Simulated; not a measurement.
## How much do the gradients of Li₆TeO₆ depend on the method?

Cell: a computed structure from the Materials Project (it need not be an observed phase).

```cif
data_Li6TeO6
_symmetry_space_group_name_H-M 'R-3:H'
_symmetry_Int_Tables_number 148
_cell_length_a 5.8195
_cell_length_b 5.8195
_cell_length_c 13.7140
_cell_angle_alpha 90.000
_cell_angle_beta 90.000
_cell_angle_gamma 120.000
loop_
_atom_site_label
_atom_site_type_symbol
_atom_site_symmetry_multiplicity
_atom_site_Wyckoff_symbol
_atom_site_fract_x
_atom_site_fract_y
_atom_site_fract_z
Li Li 18 f 0.2801 0.9221 0.4369
Te Te 3 a 0.0000 0.0000 0.0000
O O 18 f 0.3128 0.9311 0.5841
```

One atom of each set is listed; the run and its k-mesh use a cell of 13 atoms with edges of 5.67, 5.67, 5.67 Å.

First run. Method: Kohn–Sham DFT, PBE, plane waves and PAW, scalar-relativistic, 420 eV cutoff, Γ-centred 5×5×5 k-points, Fermi–Dirac smearing 0.02 eV.

```json
{"site": "Li", "V_zz (10²¹ V/m²)": "-0.18", "η": "0.65"}
{"site": "Te", "V_zz (10²¹ V/m²)": "0.65", "η": "0.00"}
{"site": "O", "V_zz (10²¹ V/m²)": "10.99", "η": "0.18"}
```

Second run. The same atoms and settings, except that the gradients are read without the response of the frozen cores to their surroundings (frozen_core: stored), which the first run includes.

Problem. Given the first result, estimate the second.

Solution. 

| site | V_zz | η | change of V_zz |
| --- | --- | --- | --- |
| Li | -0.18 | 0.65 | 0.00 |
| Te | 0.69 | 0.00 | +0.04 |
| O | 11.28 | 0.18 | +0.29 |

The largest change of V_zz is on O, from 10.99 to 11.28. In per cent, |V_zz| changes by +6 on Te, +3 on O (all sites that start above 0.5).

Without spin–orbit coupling the gradients at and beside Te can be off by some per cent, at some sites by more.
For the first run: With these PAW files V_zz is typically within 2 to 3 % of all-electron values, but misses above 10 % occur on Li.

Of two timed runs behind this (inputs of 13 atoms), the shorter took 13 s of wall time and the longer 14 s, on one thread of Arm Neoverse V2. Launch command: `dft run input.yaml --threads 1 --pin off --max-ram 2560MiB --backend cpu --events-out ev --progress --plain --runs-dir out`. The hosts were shared, so the times are rough. The program was a development build.
